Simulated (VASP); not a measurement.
Runs of VASP 6.6.1 on YbAs. The structure is cubic, space group Fm-3m (No. 225). Conventional cell: a = 5.698 Å, b = 5.698 Å, c = 5.698 Å, α = 90.00°, β = 90.00°, γ = 90.00°. Yb (site symmetry m-3m) has 6 As at 2.85 Å as nearest neighbours. As (site symmetry m-3m) has 6 Yb at 2.85 Å as nearest neighbours. 

```tsv
task	level	smearing	further INCAR settings	pressure (GPa)	moment (μB)
single point	PBE	gaussian 0.012 eV	ALGO = Fast; EDIFF = 1e-06	4.3	(b)
band structure	MS2	fermi-dirac 0.05 eV	ALGO = Normal; EDIFF = 1e-06	-0.9	0.42
band structure	TPSS	fermi-dirac 0.05 eV	ALGO = Normal; EDIFF = 1e-06	1.4	(a)
band structure	revTPSS	fermi-dirac 0.05 eV	ALGO = Normal; EDIFF = 1e-07	-0.2	0.16
```

Alike in all rows: potentials or basis VASP PAW PBE potentials, release 64 (Yb, As); spin collinear, ferromagnetic start; cell as given; k mesh 8 × 8 × 8; cutoff (eV) 520.

**Question.** Fill in the values left out.

**Answer.** (a) 0.14; (b) 0.17.

Caveats: the PAW data sets were made with another functional, which shifts forces and pressure a little (some runs).

Wall time of the runs with 2 atoms in the input: PBE single point, 3 min; TPSS band structure, 14 min; revTPSS band structure, 17 min; MS2 band structure, 20 min. They ran on one MPI rank of Intel Xeon Platinum 8488C (Sapphire Rapids). The times give a sense of scale, and aren't a controlled comparison. The hosts were shared, so the times are rough.
